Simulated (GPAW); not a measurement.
# MnAu (Pm-3m) in GPAW: a series of runs

One crystal, MnAu, is run at these levels: PBEsol; tasks: relaxation of cell and atoms.

Program: GPAW 26.7.0. These are calculated values, not measurements. Logs are shortened: lines on timing, memory, paths and dates and some standing lists are left out, and cuts for length are marked. The log counts tension as positive stress, the text compression.

## 1. Starting point

Symmetry: Pm-3m, No. 221, cubic system. The conventional cell has a = 3.208 Å, b = 3.208 Å, c = 3.208 Å, α = 90.00°, β = 90.00°, γ = 90.00°. Au (site symmetry m-3m) is surrounded by 8 Mn at 2.78 Å. Mn (site symmetry m-3m) has 8 Au at 2.78 Å as nearest neighbours.

The cell comes from a database or a generator and needn't be the stable form of this composition.

## 2. Relaxation of cell and atoms, PBEsol, collinear spin, ferromagnetic start

File run.py:

```python
from ase import Atoms
from ase.filters import FrechetCellFilter
from ase.io import write
from ase.optimize import BFGS
from gpaw import GPAW, PW, setup_paths

setup_paths.insert(0, '.')

atoms = Atoms(['Au', 'Mn'],
              cell=[[3.20775807, 0.0, 0.0],
                    [0.0, 3.20775807, 0.0],
                    [0.0, 0.0, 3.20775807]],
              scaled_positions=[[0.0, 0.0, 0.0],
                                [0.5, 0.5, 0.5]],
              pbc=True)
atoms.set_initial_magnetic_moments([0.0, 4.0])

calc = GPAW(mode=PW(600),
            xc='PBEsol',
            kpts={'size': (8, 8, 8), 'gamma': True},
            occupations={'name': 'fermi-dirac', 'width': 0.05},
            nbands=26,
            convergence={'density': 1e-05, 'forces': 0.0001},
            maxiter=150,
            txt='gpaw.txt')
atoms.calc = calc
opt = BFGS(FrechetCellFilter(atoms), trajectory='relax.traj', logfile='-')
done = opt.run(fmax=0.02, steps=60)
calc.write('gs.gpw')
write('result.traj', atoms)
print('Converged:', done)
print('Cell:', atoms.cell.cellpar().round(4))
print('Volume:', round(atoms.get_volume(), 4))
print(atoms.get_scaled_positions().round(5))
```

Potentials or basis: PAW data sets generated in the run's folder for this functional, pw.

Run with:

```console
$ gpaw-setup -f PBEsol Au Mn
$ OMP_NUM_THREADS=1 python run.py
```

gpaw.txt:

```text
__  _  _
 | _ |_)|_||  |
 |__||  | ||/\| - 26.7.0

Input parameters:
  mode=PW(ecut=600.0),
  convergence={'density': 1e-05, 'forces': 0.0001},
  kpts=MonkhorstPack(size=(8, 8, 8), gamma=True),
  maxiter=150,
  nbands=26,
  occupations=Occupations(name='fermi-dirac', width=0.05),
  xc=XC(name='PBEsol')

Diagonalizing LCAO Hamiltonian
Converting LCAO to pw mode
   .-------.
  /|       |
 * |       |
 | |  Mn   |
 | .-------.
 |/       /
 Au------*

Atoms  # Å, Bohr magnetons
|   | symbol |        x |        y |        z |    initial magnetic moments |
|---|--------|----------|----------|----------|-----------------------------|
| 0 |     Au | 0.000000 | 0.000000 | 0.000000 | ( 0.0000,  0.0000,  0.0000) |
| 1 |     Mn | 1.603879 | 1.603879 | 1.603879 | ( 0.0000,  0.0000,  4.0000) |

Unit cell  # Å
| periodic |        x |        y |        z |  lengths |    angles |
|----------|----------|----------|----------|----------|-----------|
|      yes | 3.207758 | 0.000000 | 0.000000 | 3.207758 | 90.000000 |
|      yes | 0.000000 | 3.207758 | 0.000000 | 3.207758 | 90.000000 |
|      yes | 0.000000 | 0.000000 | 3.207758 | 3.207758 | 90.000000 |

Number of symmetries: 48
Symmetry operations  # r_c * U_cc + t_c -> r_c
|    | kind |            matrix            |
|----|------|------------------------------|
|  0 |  E   |  1, 0, 0,  0, 1, 0,  0, 0, 1 |
|  1 |  σ   |  1, 0, 0,  0, 1, 0,  0, 0,-1 |
|  2 |  σ   |  1, 0, 0,  0, 0, 1,  0, 1, 0 |
|  3 |  C4  |  1, 0, 0,  0, 0, 1,  0,-1, 0 |
|  4 |  C4  |  1, 0, 0,  0, 0,-1,  0, 1, 0 |
|  5 |  σ   |  1, 0, 0,  0, 0,-1,  0,-1, 0 |
|  6 |  σ   |  1, 0, 0,  0,-1, 0,  0, 0, 1 |
|  7 |  C2  |  1, 0, 0,  0,-1, 0,  0, 0,-1 |
|  8 |  σ   |  0, 1, 0,  1, 0, 0,  0, 0, 1 |
|  9 |  C2  |  0, 1, 0,  1, 0, 0,  0, 0,-1 |
| 10 |  C3  |  0, 1, 0,  0, 0, 1,  1, 0, 0 |
| 11 |  S6  |  0, 1, 0,  0, 0, 1, -1, 0, 0 |
| 12 |  S6  |  0, 1, 0,  0, 0,-1,  1, 0, 0 |
| 13 |  C3  |  0, 1, 0,  0, 0,-1, -1, 0, 0 |
| 14 |  C4  |  0, 1, 0, -1, 0, 0,  0, 0, 1 |
| 15 |  S4  |  0, 1, 0, -1, 0, 0,  0, 0,-1 |
| 16 |  C3  |  0, 0, 1,  1, 0, 0,  0, 1, 0 |
| 17 |  S6  |  0, 0, 1,  1, 0, 0,  0,-1, 0 |
| 18 |  σ   |  0, 0, 1,  0, 1, 0,  1, 0, 0 |
| 19 |  C4  |  0, 0, 1,  0, 1, 0, -1, 0, 0 |
| 20 |  C2  |  0, 0, 1,  0,-1, 0,  1, 0, 0 |
| 21 |  S4  |  0, 0, 1,  0,-1, 0, -1, 0, 0 |
[... 230 lines left out ...]
Stress tensor  # eV/Ang^3
|        x |        y |        z |
|----------|----------|----------|
| 0.032185 | 0.000000 | 0.000000 |
| 0.000000 | 0.032185 | 0.000000 |
| 0.000000 | 0.000000 | 0.032185 |

Forces  # eV/Ang
|        x |        y |        z |
|----------|----------|----------|
|  0.00000 |  0.00000 |  0.00000 |  # Au   0
| -0.00000 | -0.00000 | -0.00000 |  # Mn   1

Interpolating wave functions to new cell
   .-------.
  /|       |
 * |       |
 | |  Mn   |
 | .-------.
 |/       /
 Au------*

Atoms  # Å, Bohr magnetons
|   | symbol |        x |        y |        z |    initial magnetic moments |
|---|--------|----------|----------|----------|-----------------------------|
| 0 |     Au | 0.000000 | 0.000000 | 0.000000 | ( 0.0000,  0.0000,  0.0597) |
| 1 |     Mn | 1.597805 | 1.597805 | 1.597805 | ( 0.0000,  0.0000,  3.7496) |

Unit cell  # Å
| periodic |        x |        y |        z |  lengths |    angles |
|----------|----------|----------|----------|----------|-----------|
|      yes | 3.195611 | 0.000000 | 0.000000 | 3.195611 | 90.000000 |
|      yes | 0.000000 | 3.195611 | 0.000000 | 3.195611 | 90.000000 |
|      yes | 0.000000 | 0.000000 | 3.195611 | 3.195611 | 90.000000 |

Number of symmetries: 48
Symmetry operations  # r_c * U_cc + t_c -> r_c
|    | kind |            matrix            |
|----|------|------------------------------|
|  0 |  E   |  1, 0, 0,  0, 1, 0,  0, 0, 1 |
|  1 |  σ   |  1, 0, 0,  0, 1, 0,  0, 0,-1 |
|  2 |  σ   |  1, 0, 0,  0, 0, 1,  0, 1, 0 |
|  3 |  C4  |  1, 0, 0,  0, 0, 1,  0,-1, 0 |
|  4 |  C4  |  1, 0, 0,  0, 0,-1,  0, 1, 0 |
|  5 |  σ   |  1, 0, 0,  0, 0,-1,  0,-1, 0 |
|  6 |  σ   |  1, 0, 0,  0,-1, 0,  0, 0, 1 |
|  7 |  C2  |  1, 0, 0,  0,-1, 0,  0, 0,-1 |
|  8 |  σ   |  0, 1, 0,  1, 0, 0,  0, 0, 1 |
|  9 |  C2  |  0, 1, 0,  1, 0, 0,  0, 0,-1 |
| 10 |  C3  |  0, 1, 0,  0, 0, 1,  1, 0, 0 |
| 11 |  S6  |  0, 1, 0,  0, 0, 1, -1, 0, 0 |
| 12 |  S6  |  0, 1, 0,  0, 0,-1,  1, 0, 0 |
| 13 |  C3  |  0, 1, 0,  0, 0,-1, -1, 0, 0 |
| 14 |  C4  |  0, 1, 0, -1, 0, 0,  0, 0, 1 |
| 15 |  S4  |  0, 1, 0, -1, 0, 0,  0, 0,-1 |
| 16 |  C3  |  0, 0, 1,  1, 0, 0,  0, 1, 0 |
| 17 |  S6  |  0, 0, 1,  1, 0, 0,  0,-1, 0 |
| 18 |  σ   |  0, 0, 1,  0, 1, 0,  1, 0, 0 |
| 19 |  C4  |  0, 0, 1,  0, 1, 0, -1, 0, 0 |
| 20 |  C2  |  0, 0, 1,  0,-1, 0,  1, 0, 0 |
| 21 |  S4  |  0, 0, 1,  0,-1, 0, -1, 0, 0 |
[... 228 lines left out ...]
Stress tensor  # eV/Ang^3
|        x |        y |        z |
|----------|----------|----------|
| 0.024646 | 0.000000 | 0.000000 |
| 0.000000 | 0.024646 | 0.000000 |
| 0.000000 | 0.000000 | 0.024646 |

Forces  # eV/Ang
|        x |        y |        z |
|----------|----------|----------|
| -0.00000 | -0.00000 | -0.00000 |  # Au   0
|  0.00000 |  0.00000 |  0.00000 |  # Mn   1

Interpolating wave functions to new cell

            Mn

       Au

Atoms  # Å, Bohr magnetons
|   | symbol |         x |         y |         z |    initial magnetic moments |
|---|--------|-----------|-----------|-----------|-----------------------------|
| 0 |     Au | -0.000000 | -0.000000 | -0.000000 | ( 0.0000,  0.0000,  0.0585) |
| 1 |     Mn |  1.579023 |  1.579023 |  1.579023 | ( 0.0000,  0.0000,  3.7259) |

Unit cell  # Å
| periodic |         x |        y |         z |  lengths |    angles |
|----------|-----------|----------|-----------|----------|-----------|
|      yes |  3.158045 | 0.000000 |  0.000000 | 3.158045 | 90.000000 |
|      yes | -0.000000 | 3.158045 | -0.000000 | 3.158045 | 90.000000 |
|      yes |  0.000000 | 0.000000 |  3.158045 | 3.158045 | 90.000000 |

Number of symmetries: 48
Symmetry operations  # r_c * U_cc + t_c -> r_c
|    | kind |            matrix            |
|----|------|------------------------------|
|  0 |  E   |  1, 0, 0,  0, 1, 0,  0, 0, 1 |
|  1 |  σ   |  1, 0, 0,  0, 1, 0,  0, 0,-1 |
|  2 |  σ   |  1, 0, 0,  0, 0, 1,  0, 1, 0 |
|  3 |  C4  |  1, 0, 0,  0, 0, 1,  0,-1, 0 |
|  4 |  C4  |  1, 0, 0,  0, 0,-1,  0, 1, 0 |
|  5 |  σ   |  1, 0, 0,  0, 0,-1,  0,-1, 0 |
|  6 |  σ   |  1, 0, 0,  0,-1, 0,  0, 0, 1 |
|  7 |  C2  |  1, 0, 0,  0,-1, 0,  0, 0,-1 |
|  8 |  σ   |  0, 1, 0,  1, 0, 0,  0, 0, 1 |
|  9 |  C2  |  0, 1, 0,  1, 0, 0,  0, 0,-1 |
| 10 |  C3  |  0, 1, 0,  0, 0, 1,  1, 0, 0 |
| 11 |  S6  |  0, 1, 0,  0, 0, 1, -1, 0, 0 |
| 12 |  S6  |  0, 1, 0,  0, 0,-1,  1, 0, 0 |
| 13 |  C3  |  0, 1, 0,  0, 0,-1, -1, 0, 0 |
| 14 |  C4  |  0, 1, 0, -1, 0, 0,  0, 0, 1 |
| 15 |  S4  |  0, 1, 0, -1, 0, 0,  0, 0,-1 |
| 16 |  C3  |  0, 0, 1,  1, 0, 0,  0, 1, 0 |
| 17 |  S6  |  0, 0, 1,  1, 0, 0,  0,-1, 0 |
| 18 |  σ   |  0, 0, 1,  0, 1, 0,  1, 0, 0 |
| 19 |  C4  |  0, 0, 1,  0, 1, 0, -1, 0, 0 |
| 20 |  C2  |  0, 0, 1,  0,-1, 0,  1, 0, 0 |
| 21 |  S4  |  0, 0, 1,  0,-1, 0, -1, 0, 0 |
[... 207 lines left out ...]
|        ... |               |           |               |           |
|          5 |         2.710 |     1.000 |         3.035 |     1.000 |
|          6 |         2.710 |     1.000 |         3.035 |     1.000 |
|          7 |         4.827 |     1.000 |         5.202 |     1.000 |
|          8 |         4.827 |     1.000 |         5.202 |     1.000 |
|          9 |         4.827 |     1.000 |         5.202 |     1.000 |
|         10 |         7.007 |     1.000 |        10.093 |     0.000 |
|         11 |         7.007 |     1.000 |        10.093 |     0.000 |
|         12 |         7.997 |     1.000 |        11.208 |     0.000 |
|         13 |         7.997 |     1.000 |        11.208 |     0.000 |
|         14 |         7.997 |     1.000 |        11.208 |     0.000 |
|         15 |        15.704 |     0.000 |        16.194 |     0.000 |
|         16 |        15.704 |     0.000 |        16.194 |     0.000 |
|         17 |        15.704 |     0.000 |        16.194 |     0.000 |
|         18 |        21.591 |     0.000 |        22.700 |     0.000 |
|         19 |        23.090 |     0.000 |        24.261 |     0.000 |
|        ... |               |           |               |           |
|         25 |        34.382 |     0.000 |        34.627 |     0.000 |

No gap
No difference between direct/indirect transitions

Stress tensor  # eV/Ang^3
|         x |         y |         z |
|-----------|-----------|-----------|
| -0.002931 | -0.000000 |  0.000000 |
| -0.000000 | -0.002931 |  0.000000 |
|  0.000000 |  0.000000 | -0.002931 |

Forces  # eV/Ang
|        x |        y |        z |
|----------|----------|----------|
| -0.00000 | -0.00000 | -0.00000 |  # Au   0
|  0.00000 |  0.00000 |  0.00000 |  # Mn   1

Interpolating wave functions to new cell

            Mn

       Au

Atoms  # Å, Bohr magnetons
|   | symbol |         x |         y |         z |    initial magnetic moments |
|---|--------|-----------|-----------|-----------|-----------------------------|
| 0 |     Au | -0.000000 | -0.000000 | -0.000000 | ( 0.0000,  0.0000,  0.0598) |
| 1 |     Mn |  1.580946 |  1.580946 |  1.580946 | ( 0.0000,  0.0000,  3.6568) |

Unit cell  # Å
| periodic |         x |         y |         z |  lengths |    angles |
|----------|-----------|-----------|-----------|----------|-----------|
|      yes |  3.161892 |  0.000000 | -0.000000 | 3.161892 | 90.000000 |
|      yes | -0.000000 |  3.161892 | -0.000000 | 3.161892 | 90.000000 |
|      yes |  0.000000 | -0.000000 |  3.161892 | 3.161892 | 90.000000 |

Number of symmetries: 48
Symmetry operations  # r_c * U_cc + t_c -> r_c
|    | kind |            matrix            |
|----|------|------------------------------|
|  0 |  E   |  1, 0, 0,  0, 1, 0,  0, 0, 1 |
|  1 |  σ   |  1, 0, 0,  0, 1, 0,  0, 0,-1 |
|  2 |  σ   |  1, 0, 0,  0, 0, 1,  0, 1, 0 |
|  3 |  C4  |  1, 0, 0,  0, 0, 1,  0,-1, 0 |
|  4 |  C4  |  1, 0, 0,  0, 0,-1,  0, 1, 0 |
|  5 |  σ   |  1, 0, 0,  0, 0,-1,  0,-1, 0 |
|  6 |  σ   |  1, 0, 0,  0,-1, 0,  0, 0, 1 |
|  7 |  C2  |  1, 0, 0,  0,-1, 0,  0, 0,-1 |
|  8 |  σ   |  0, 1, 0,  1, 0, 0,  0, 0, 1 |
|  9 |  C2  |  0, 1, 0,  1, 0, 0,  0, 0,-1 |
| 10 |  C3  |  0, 1, 0,  0, 0, 1,  1, 0, 0 |
| 11 |  S6  |  0, 1, 0,  0, 0, 1, -1, 0, 0 |
| 12 |  S6  |  0, 1, 0,  0, 0,-1,  1, 0, 0 |
| 13 |  C3  |  0, 1, 0,  0, 0,-1, -1, 0, 0 |
| 14 |  C4  |  0, 1, 0, -1, 0, 0,  0, 0, 1 |
| 15 |  S4  |  0, 1, 0, -1, 0, 0,  0, 0,-1 |
| 16 |  C3  |  0, 0, 1,  1, 0, 0,  0, 1, 0 |
| 17 |  S6  |  0, 0, 1,  1, 0, 0,  0,-1, 0 |
| 18 |  σ   |  0, 0, 1,  0, 1, 0,  1, 0, 0 |
| 19 |  C4  |  0, 0, 1,  0, 1, 0, -1, 0, 0 |
| 20 |  C2  |  0, 0, 1,  0,-1, 0,  1, 0, 0 |
| 21 |  S4  |  0, 0, 1,  0,-1, 0, -1, 0, 0 |
[... 205 lines left out ...]
|        ... |               |           |               |           |
|          5 |         2.685 |     1.000 |         3.010 |     1.000 |
|          6 |         2.685 |     1.000 |         3.010 |     1.000 |
|          7 |         4.788 |     1.000 |         5.162 |     1.000 |
|          8 |         4.788 |     1.000 |         5.162 |     1.000 |
|          9 |         4.788 |     1.000 |         5.162 |     1.000 |
|         10 |         6.953 |     1.000 |        10.046 |     0.000 |
|         11 |         6.953 |     1.000 |        10.046 |     0.000 |
|         12 |         7.937 |     1.000 |        11.155 |     0.000 |
|         13 |         7.937 |     1.000 |        11.155 |     0.000 |
|         14 |         7.937 |     1.000 |        11.155 |     0.000 |
|         15 |        15.638 |     0.000 |        16.128 |     0.000 |
|         16 |        15.638 |     0.000 |        16.128 |     0.000 |
|         17 |        15.638 |     0.000 |        16.128 |     0.000 |
|         18 |        21.480 |     0.000 |        22.592 |     0.000 |
|         19 |        23.001 |     0.000 |        24.171 |     0.000 |
|        ... |               |           |               |           |
|         25 |        34.249 |     0.000 |        34.526 |     0.000 |

No gap
No difference between direct/indirect transitions

Stress tensor  # eV/Ang^3
|        x |         y |         z |
|----------|-----------|-----------|
| 0.000196 |  0.000000 |  0.000000 |
| 0.000000 |  0.000196 | -0.000000 |
| 0.000000 | -0.000000 |  0.000196 |

Forces  # eV/Ang
|        x |       y |       z |
|----------|---------|---------|
| -0.00000 | 0.00000 | 0.00000 |  # Au   0
| -0.00000 | 0.00000 | 0.00000 |  # Mn   1

# Writing to gs.gpw (mode='')
```

Run time: 2.1 min. Hardware: 1 thread of Arm Neoverse V2, shared host; peak memory 0.3 GiB.

What came out:

- Free energy: -14.0256 eV
- Relaxed volume: 15.81 Å³/atom
- Relaxed cell: a = 3.162 Å, b = 3.162 Å, c = 3.162 Å, α = 90.00°, β = 90.00°, γ = 90.00°
- Space group after relaxing (to 0.05 Å): Pm-3m (No. 221)
- Energy gained by relaxing: 12.2 meV/atom
- Ionic steps: 4
- Pressure after relaxing: 0.0 GPa
- Band gap on the k mesh: none (metal or under the smearing width)
- Net moment: 3.92 μB per cell
- Site moments: Au +0.06; Mn +3.66 μB

Step by step:
| step | energy change (eV) | largest force (eV/Å) | pressure (GPa) | volume (Å³) |
| --- | --- | --- | --- | --- |
| 1 | 0.0000 | 0.0000 | -5.16 | 33.01 |
| 2 | -0.0108 | 0.0000 | -3.95 | 32.63 |
| 3 | -0.0242 | 0.0000 | 0.47 | 31.50 |
| 4 | -0.0243 | 0.0000 | -0.03 | 31.61 |

Final structure:
```
Au Mn
1.0
     3.16189    0.00000    0.00000
     0.00000    3.16189    0.00000
     0.00000    0.00000    3.16189
Au Mn
1 1
Direct
  0.00000 0.00000 0.00000
  0.50000 0.50000 0.50000
```

Levels at points of the mesh, in eV from the Fermi level:
Spin up:
```
           k point  band 12  band 13  band 14  band 15  band 16  band 17  band 18  band 19
(0.00, 0.00, 0.00)    -2.34    -1.35    -1.35    -1.35     6.35     6.35     6.35    12.19
(0.50, 0.00, 0.00)    -2.65    -2.65    -2.23    -2.07    -1.14    12.57    12.57    12.80
(0.50, 0.50, 0.00)    -1.79    -1.10    -1.10    -1.10    -1.10     2.81     5.40    13.34
(0.50, 0.50, 0.50)    -3.09    -1.76    -1.76     3.43     5.76     5.76     5.76     5.92
```
Spin down:
| k point | band 7 | band 8 | band 9 | band 10 | band 11 | band 12 | band 13 | band 14 | band 15 | band 16 |
| --- | --- | --- | --- | --- | --- | --- | --- | --- | --- | --- |
| (0.00, 0.00, 0.00) | -6.28 | -4.13 | -4.13 | -4.13 | 0.76 | 0.76 | 1.86 | 1.86 | 1.86 | 6.84 |
| (0.50, 0.00, 0.00) | -4.70 | -4.70 | -4.23 | -3.84 | -2.14 | -0.17 | 0.48 | 0.48 | 1.40 | 2.43 |
| (0.50, 0.50, 0.00) | -5.00 | -5.00 | -3.09 | -1.55 | -0.71 | -0.71 | 1.11 | 1.92 | 1.92 | 2.16 |
| (0.50, 0.50, 0.50) | -5.95 | -3.03 | -3.03 | -1.46 | -1.46 | -1.46 | 2.20 | 2.20 | 3.39 | 7.19 |

Caveat: with these Cu and Au data sets, volumes or pressures lay over 1.5 % or 2 GPa off other programs in two to four cells of ten; each step starts from the last one's moments, so a moment once lost doesn't come back; the real-space grid changes only in steps as the cell moves.

[end of part 1 of 2]
